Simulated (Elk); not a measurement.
# A series in volume per atom on Re

Results calculated with Elk 11.2.3 patched, not measured. All-electron APW+lo DFT of a crystal at fixed atoms; charges and moments inside the muffin-tin spheres and between them, moments signed along the start.

Cell of the first row (space group Fm-3m, No. 225):
```
cell vectors (Å)
   0.0000     1.9347     1.9347
   1.9347     0.0000     1.9347
   1.9347     1.9347     0.0000
atoms (fractions of the cell vectors)
Re  0.00000  0.00000  0.00000
```

Settings of every row: method all-electron APW+lo; functional PBE; relativity scalar; k mesh 12x12x12; filling fermi-dirac; smearing width 0.0816 eV; radius times cutoff 8; density cutoff 16 1/bohr; wave l max 10; potential l max 7; inner l max 3; radial mesh scale 2; empty states per atom 8; radial step 4; loop limit 120; point nuclei yes; added local orbitals none.

Atom:
```
element  start moment (sign of the seed field)  sphere radius (Å)
     Re                                      0             1.2859
```

Limits: cell far from its zero-pressure volume; no spin-orbit coupling on heavy atoms.

```
row  volume per atom (Å³)  interstitial charge (electrons)
  1                14.483                           1.9579
  2                14.791                           2.0113
  3                14.945                           2.0366
  4                15.099                           2.0612
  5                15.253                           2.0850
  6                15.407                           2.1080
  7                15.562                           2.1302
  8                15.716                           2.1517
  9                 15.87                                ?
 10                16.024                           2.1927
 11                16.332                           2.2313
```

Question: what interstitial charge should row 9 give?

Worked fit of interstitial charge. Take t = volume per atom − 15, in Å³. The shown rows have t = -0.517, -0.209, -0.055, 0.099, 0.253, 0.407, 0.562, 0.716, 1.024, 1.332. Least squares give interstitial charge = 2.04529 + 0.160296 × t − 0.015684 × t² electrons; a straight line predicts inner rows, each left out in turn, worse (root mean square 0.0036 against 0.00027 electrons). The rows lie off it by -0.0003, 0.0002, 0.0002, 0.0002, 0.0002, 0.0001, -0.0002, -0.0003, -0.0003, 0.0003, a smooth pattern that one more power would take up: the form is only approximate. The withheld row has t = 0.87, so the fit gives 2.04529 + 0.160296 × (0.87) − 0.015684 × (0.87)² = 2.1729 electrons.

The calculation gave 2.1726 electrons. The fit lies 0.0003 electrons (0.11 % of the column's range) above it; its largest miss of a shown row is 0.0003 electrons.

Timing: 11 timed runs behind this took 21 to 51 s of wall time each (median 22 s), on one thread of Arm Neoverse N1 or Intel Xeon Platinum 8375C (Ice Lake), where recorded. Launch command of the longest: `OMP_NUM_THREADS=1 elk`. Some hosts were shared, so the times are rough.
